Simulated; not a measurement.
All-electron card of LaZn$_{5}$

```
La Zn
1.0
     5.46540    0.00000    0.00000
    -2.73270    4.73318    0.00000
     0.00000    0.00000    4.25740
La Zn
1 5
Direct
  0.00000 0.00000 0.00000
  0.33333 0.66667 0.00000
  0.66667 0.33333 0.00000
  0.50000 0.00000 0.50000
  0.50000 0.50000 0.50000
  0.00000 0.50000 0.50000
```

Atoms are numbered in the order listed.

The cell is a measured one (Crystallography Open Database entry 2233312); the temperature and pressure of the measurement aren't taken into account, and nothing was relaxed.

No spin–orbit coupling, which matters for the heavy atoms here.

Levels of theory: DFT, PBE, all-electron LAPW, scalar-relativistic; DFT, PBE, PAW with the program's default frozen-core files, scalar-relativistic.

For LAPW: a Γ-centred 7×7×8 k mesh, Fermi–Dirac smearing of 0.08 eV, basis error target 1 meV/atom, no spin polarisation. PAW takes a cutoff of 420 eV at this cell. The runs share mesh, smearing and spin set-up. Values come from LAPW unless marked.

| Property | Result |
| --- | --- |
| Band gap | none: with an odd electron count and no spin polarisation the bands can't all be full, a metal in this set-up (spin order or a larger cell could open a gap) |
| Pressure at this cell | 0.36 GPa |
| Stress xx, yy, zz (compression positive) | 0.25, 0.25, 0.57 GPa |
| Density of states at the Fermi level (0.2 eV bin) | 2.30 states/eV per cell |
| Volume per atom | 18.36 Å³ |

Question: Give the computed value. Löwdin charges (with 2.39 e of the cell spilling out of the atomic basis, so their sizes and signs hang on that basis).

Answer: La1 -1.32, Zn2 0.76, Zn4 0.73 e.

Question: Bader charges (from the PAW run): what does the calculation give?

Answer: La1 +1.29, Zn2 -0.23, Zn4 -0.28 e.

Timing: of two timed runs behind this (inputs of 6 atoms), the shorter took 33 s of wall time and the longer 77 s, on 2 threads (processor not recorded). The program was a development build.
